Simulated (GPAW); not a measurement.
## Cu3Pd in GPAW: convergence with convergence criteria

Input of the first run (convergence criteria density=0.001 energy=0.01 eigenstates=0.0001); the others differ in this setting and in those tied to it:

File run.py:

```python
from ase import Atoms
from ase.dft.bandgap import bandgap
from ase.io import write
from ase.units import GPa
from gpaw import GPAW, PW

atoms = Atoms(['Pd', 'Cu', 'Cu', 'Cu'],
              cell=[[3.697, 0.0, 0.0],
                    [0.0, 3.697, 0.0],
                    [0.0, 0.0, 3.659]],
              scaled_positions=[[0.0, 0.0, 0.0],
                                [0.5, 0.5, 0.0],
                                [0.5, 0.0, 0.5],
                                [0.0, 0.5, 0.5]],
              pbc=True)

calc = GPAW(mode=PW(600),
            xc='PBE',
            kpts={'size': (5, 5, 5), 'gamma': True},
            occupations={'name': 'fermi-dirac', 'width': 0.05},
            nbands=45,
            convergence={'density': 0.001, 'energy': 0.01, 'eigenstates': 0.0001},
            maxiter=100,
            txt='gpaw.txt')
atoms.calc = calc
energy = atoms.get_potential_energy()
forces = atoms.get_forces()
stress = atoms.get_stress()
calc.write('gs.gpw')
write('result.traj', atoms)
print(f'Energy: {energy:.6f} eV')
print('Forces (eV/A):')
print(forces.round(4))
print('Stress (GPa):', (stress / GPa).round(3))
print('Fermi level:', round(calc.get_fermi_level(), 4), 'eV')
print(f'Gap: {bandgap(calc)[0]:.4f} eV, direct: {bandgap(calc, direct=True)[0]:.4f} eV')
```

Potentials or basis: GPAW PAW data sets (gpaw-data 1.2.1), pw.

Launch:

```sh
$ OMP_NUM_THREADS=1 python run.py
```

Hardware: 1 thread of Arm Neoverse V1, with other jobs on the host.

| convergence criteria | energy less the tightest run, at zero smearing (meV/atom) | pressure (GPa) | SCF cycles | CPU time (s) | peak memory (GiB) |
| --- | --- | --- | --- | --- | --- |
| density=0.001 energy=0.01 eigenstates=0.0001 | 0.00 | 5.51 | 9 | 28 | 0.17 |
| default | 0.00 | 5.82 | 11 | 34 | 0.17 |
| density=1e-05 energy=1e-05 | 0.00 | 5.85 | 13 | 38 | 0.17 |
| density=1e-05 forces=0.0001 | 0.00 | 5.86 | 14 | 39 | 0.17 |
| density=1e-06 energy=1e-06 eigenstates=1e-10 | 0.00 | 5.86 | 15 | 43 | 0.18 |

Against the tightest run, the energy stays within 1 meV/atom from density=0.001 energy=0.01 eigenstates=0.0001 on; the pressure stays within 0.1 GPa from default on. The tightest run that finished is the yardstick and may itself not be fully converged.

Caveat, for the tightest run too: the k mesh is coarse; with these Cu and Au data sets, volumes or pressures lay over 1.5 % or 2 GPa off other programs in two to four cells of ten.
